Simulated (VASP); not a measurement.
# HfO2 (Fm-3m) in VASP: further runs, part 2 of 2

VASP 6.6.1. The steps go on from the part before.

### 4 Relaxation of cell and atoms, PBE

INCAR

```
PREC = Accurate
ENCUT = 300
EDIFF = 1E-6
ISMEAR = 0
SIGMA = 0.03
LREAL = F
LASPH = T
NELM = 80
ALGO = Normal
ISIF = 3
LWAVE = F
LCHARG = F
GGA = PE
IBRION = 2
NSW = 90
EDIFFG = -0.01
```

KPOINTS

```
regular mesh
0
Gamma
  5 5 5
```

POSCAR

```
HfO2
1.0
    0.0000000000      2.5575000000      2.5575000000
    2.5575000000      0.0000000000      2.5575000000
    2.5575000000      2.5575000000      0.0000000000
Hf O
1 2
Direct
    0.0000000000      0.0000000000      0.0000000000
    0.2500000000      0.2500000000      0.2500000000
    0.7500000000      0.7500000000      0.7500000000
```

Potentials or basis: VASP PAW PBE potentials, release 64 (Hf_pv, O_s).

Run with:

```bash
$ cat potpaw_PBE.64/Hf_pv/POTCAR potpaw_PBE.64/O_s/POTCAR > POTCAR
$ mpirun -np 1 vasp_std > vasp.out
```

OUTCAR:

```text
PREC = Accurate
   ENCUT = 300
   EDIFF = 1E-6
   ISMEAR = 0
   LREAL = F
   LASPH = T
   NELM = 80
   ISIF = 3
   GGA = PE
   IBRION = 2
   NSW = 90
   EDIFFG = -0.01

 ion  position               nearest neighbor table
   1  0.000  0.000  0.000-   3 2.21   3 2.21   3 2.21   2 2.21   3 2.21   2 2.21   2 2.21   2 2.21

   2  0.250  0.250  0.250-   1 2.21   1 2.21   1 2.21   1 2.21
   3  0.750  0.750  0.750-   1 2.21   1 2.21   1 2.21   1 2.21

  LATTYP: Found a face centered cubic cell.
 ALAT       =     5.1150000000

  Lattice vectors:

 A1 = (   0.0000000000,   2.5575000000,   2.5575000000)
 A2 = (   2.5575000000,   0.0000000000,   2.5575000000)
 A3 = (   2.5575000000,   2.5575000000,   0.0000000000)

Analysis of symmetry for initial positions (statically):
=====================================================================
 Subroutine PRICEL returns:
 Original cell was already a primitive cell.

 Routine SETGRP: Setting up the symmetry group for a
 face centered cubic supercell.

 Subroutine GETGRP returns: Found 48 space group operations
 (whereof 48 operations were pure point group operations)
 out of a pool of 48 trial point group operations.

The static configuration has the point symmetry O_h .

Analysis of symmetry for dynamics (positions and initial velocities):
=====================================================================
 Subroutine PRICEL returns:
 Original cell was already a primitive cell.

 Routine SETGRP: Setting up the symmetry group for a
 face centered cubic supercell.

 Subroutine GETGRP returns: Found 48 space group operations
 (whereof 48 operations were pure point group operations)
 out of a pool of 48 trial point group operations.

The dynamic configuration has the point symmetry O_h .

 Subroutine INISYM returns: Found 48 space group operations
 (whereof 48 operations are pure point group operations),
 and found     1 'primitive' translations

----------------------------------------------------------------------------------------

                                     Primitive cell

  volume of cell :      33.4562

  direct lattice vectors                    reciprocal lattice vectors
     0.000000000  2.557500000  2.557500000    -0.195503421  0.195503421  0.195503421
     2.557500000  0.000000000  2.557500000     0.195503421 -0.195503421  0.195503421
     2.557500000  2.557500000  0.000000000     0.195503421  0.195503421 -0.195503421

  length of vectors
     3.616851186  3.616851186  3.616851186     0.338621859  0.338621859  0.338621859

  position of ions in fractional coordinates (direct lattice)
     0.000000000  0.000000000  0.000000000
     0.250000000  0.250000000  0.250000000
     0.750000000  0.750000000  0.750000000

  ion indices of the primitive-cell ions
   primitive index   ion index
                 1           1
                 2           2
                 3           3

----------------------------------------------------------------------------------------

 KPOINTS: regular mesh

Automatic generation of k-mesh.
 Grid dimensions read from file:
 generate k-points for:    5    5    5

 Generating k-lattice:

  Cartesian coordinates                     Fractional coordinates (reciprocal lattice)
    -0.039100684  0.039100684  0.039100684     0.200000000  0.000000000  0.000000000
     0.039100684 -0.039100684  0.039100684     0.000000000  0.200000000  0.000000000
     0.039100684  0.039100684 -0.039100684     0.000000000  0.000000000  0.200000000

  Length of vectors
     0.067724372  0.067724372  0.067724372

  Shift w.r.t. Gamma in fractional coordinates (k-lattice)
     0.000000000  0.000000000  0.000000000

 Subroutine IBZKPT returns following result:
 ===========================================

 Found     10 irreducible k-points:

 Following reciprocal coordinates:
            Coordinates               Weight
  0.000000  0.000000  0.000000      1.000000
  0.200000  0.000000  0.000000      8.000000
  0.400000  0.000000  0.000000      8.000000
  0.200000  0.200000  0.000000      6.000000
  0.400000  0.200000  0.000000     24.000000
 -0.400000  0.200000  0.000000     24.000000
 -0.200000  0.200000  0.000000     12.000000
  0.400000  0.400000  0.000000      6.000000
 -0.400000  0.400000  0.000000     12.000000
 -0.400000  0.400000  0.200000     24.000000
   k-points           NKPTS =     10   k-points in BZ     NKDIM =     10   number of bands    NBANDS=     15
   number of dos      NEDOS =    301   number of ions     NIONS =      3
   total plane-waves  NPLWV =   8000
   dimension x,y,z NGX =    20 NGY =   20 NGZ =   20
   dimension x,y,z NGXF=    40 NGYF=   40 NGZF=   40
   ions per type =               1   2
   NGX,Y,Z   is equivalent  to a cutoff of   9.19,  9.19,  9.19 a.u.
   NGXF,Y,Z  is equivalent  to a cutoff of  18.39, 18.39, 18.39 a.u.
 SYSTEM =  unknown system
   PREC   = accura    normal or accurate (medium, high low for compatibility)
   ISTART =      0    job   : 0-new  1-cont  2-samecut
   ICHARG =      2    charge: 1-file 2-atom 10-const
   ISPIN  =      1    spin polarized calculation?
   LNONCOLLINEAR =      F non collinear calculations
   LSORBIT =      F    spin-orbit coupling
   LASPH  =      T    aspherical Exc in radial PAW
   ENCUT  =  300.0 eV  22.05 Ry    4.70 a.u.   5.11  5.11  5.11*2*pi/ulx,y,z
   NELM   =     80;   NELMIN=  2; NELMDL= -5     # of ELM steps
   EDIFF  = 0.1E-05   stopping-criterion for ELM
   LREAL  =      F    real-space projection
   EDIFFG = -.1E-01   stopping-criterion for IOM
   NSW    =     90    number of steps for IOM
   IBRION =      2    ionic relax: 0-MD 1-quasi-New 2-CG
   NFREE  =      1    steps in history (QN), initial steepest desc. (CG)
   ISIF   =      3    stress and relaxation
   ISYM   =      2    0-nonsym 1-usesym 2-fastsym
   POTIM  = 0.5000    time-step for ionic-motion
   TEBEG  =    0.0;   TEEND  =   0.0 temperature during run
   PSTRESS=    0.0 pullay stress
   NELECT =      22.0000    total number of electrons
   NUPDOWN=      -1.0000    fix difference up-down
   EMIN   =  10.00;   EMAX   =-10.00  energy-range for DOS
   EFERMI =   0.00;   METHOD = LEGACY
   ISMEAR =     0;   SIGMA  =   0.03  broadening in eV -4-tet -1-fermi 0-gaus
   EFERMI_NEDOS =   21; number of points for ismear=-14 and -15
   IALGO  =     38    algorithm
   IMIX   =      4    mixing-type and parameters
     AMIX     =   0.40;   BMIX     =  1.00
     AMIX_MAG =   1.60;   BMIX_MAG =  1.00
  volume/ion in A,a.u.               =      11.15        75.26
  Fermi-wavevector in a.u.,A,eV,Ry     =   1.423607  2.690227 27.574337  2.026657
  Thomas-Fermi vector in A             =   2.544186
   LORBIT       =      0    0 simple, 1 ext, 2 COOP (PROOUT), +10 PAW based schemes
   GGA     = PE    functional components
   LHFCALC =     F    Hartree Fock is set to
   AEXX    =    0.0000 exact exchange contribution
   IVDW    =     0    specifies the selected vdW correction
   LEPSILON=     F    determine dielectric tensor
   LRPA    =     F    only Hartree local field effects (RPA)
 conjugate gradient relaxation of ions
 non-spin polarized calculation
 Gauss-broadening in eV      SIGMA  =   0.03
  energy-cutoff  :      300.00
  volume of cell :       33.46
 maximum number of plane-waves:       411
   NGX = 11   NGY = 11   NGZ = 11

--------------------------------------- Ionic step        1  -------------------------------------------

 number of electron      21.9999952 magnetization

 Free energy of the ion-electron system (eV)
  ---------------------------------------------------
  ext. energy  EPLUGINS =         0.00000000
  ---------------------------------------------------
  free energy    TOTEN  =       -30.23489976 eV

  energy without entropy =      -30.23489976  energy(sigma->0) =      -30.23489976

------------------------ aborting loop because EDIFF is reached ----------------------------------------

  FORCE on cell =-STRESS in cart. coord.  units (eV):
  Direction    XX          YY          ZZ          XY          YZ          ZX
  --------------------------------------------------------------------------------------
  -------------------------------------------------------------------------------------
  Total       -1.5770440     -1.5770440     -1.5770440      0.0000000      0.0000000     -0.0000000
  in kB      -75.5226930    -75.5226930    -75.5226930      0.0000000      0.0000000     -0.0000000
  external PRESSURE =     -75.5226930 kB  Pullay stress =       0.0000000 kB
[... 59 lines left out ...]
  energy  without entropy=      -30.1930121467  energy(sigma->0) =      -30.19301215

--------------------------------------- Ionic step        3  -------------------------------------------

 number of electron      21.9999975 magnetization

 Free energy of the ion-electron system (eV)
  ---------------------------------------------------
  ext. energy  EPLUGINS =         0.00000000
  ---------------------------------------------------
  free energy    TOTEN  =       -30.25811069 eV

  energy without entropy =      -30.25811069  energy(sigma->0) =      -30.25811069

 E-fermi :   4.6540     XC(G=0): -11.8566

 val. band max:        4.4473737812   @ k =  -0.4000   0.4000   0.0000
 cond. band min:       8.5423273542   @ k =   0.0000   0.0000   0.0000
 fundamental gap:      4.0949535730
 Fermi energy:         4.6540352714

 k-point     1 :       0.0000    0.0000    0.0000
  band No.  band energies     occupation
      1     -25.0308      2.00000
      2     -25.0308      2.00000
      3     -25.0308      2.00000
      4     -14.0919      2.00000
      5     -11.0460      2.00000
      6      -0.7124      2.00000
      7      -0.7124      2.00000
      8      -0.7124      2.00000
      9       4.0370      2.00000
     10       4.0370      2.00000
     11       4.0370      2.00000
     12       8.5423      0.00000
     13       8.5423      0.00000
     14      10.5076      0.00000
     15      15.0973      0.00000
[... 190 lines left out ...]
  FREE ENERGIE OF THE ION-ELECTRON SYSTEM (eV)
  ---------------------------------------------------
  free  energy   TOTEN  =       -30.2581106905 eV

  energy  without entropy=      -30.2581106905  energy(sigma->0) =      -30.25811069

 reached required accuracy - stopping structural energy minimisation
```

CONTCAR:

```text
HfO2
   1.00000000000000
    -0.0000000000000000    2.5330674001197115    2.5330674001197115
     2.5330674001197115    0.0000000000000000    2.5330674001197115
     2.5330674001197115    2.5330674001197115    0.0000000000000000
  Hf              O
     1     2
Direct
     0.0000000000000000    0.0000000000000000    0.0000000000000000
     0.2500000000000000    0.2500000000000000    0.2500000000000000
     0.7500000000000000    0.7500000000000000    0.7500000000000000

  0.00000000E+00  0.00000000E+00  0.00000000E+00
  0.00000000E+00  0.00000000E+00  0.00000000E+00
  0.00000000E+00  0.00000000E+00  0.00000000E+00
```

Wall time 9.4 s (1 thread of AMD EPYC 7R13 (Zen 3), shared host); peak memory 0.09 GiB.

These settings aren't checked as converged: the numbers below hold their error.

Results:

```
Free energy                            : -30.2581 eV
Relaxed volume                         : 10.84 Å³/atom
Relaxed cell                           : a = 3.582 Å, b = 3.582 Å, c = 3.582 Å, α = 60.00°, β = 60.00°, γ = 60.00°
Space group after relaxing (to 0.05 Å) : Fm-3m (No. 225)
Energy gained by relaxing              : 7.7 meV/atom
Ionic steps                            : 3
Band gap on the k mesh                 : 4.09 eV, indirect (least direct gap 4.44 eV)
```

Caveat: the k mesh is coarse (spacing up to 0.43 Å⁻¹), so the values aren't converged; the cutoff is under 1.25 times the usual one of these potentials, so pressure, stress and relaxed cells hold a basis-set (Pulay) error; spin-orbit coupling is left out, which moves the levels of the heavy elements; an odd mesh through Γ misses points on the zone boundary, where band edges often lie.
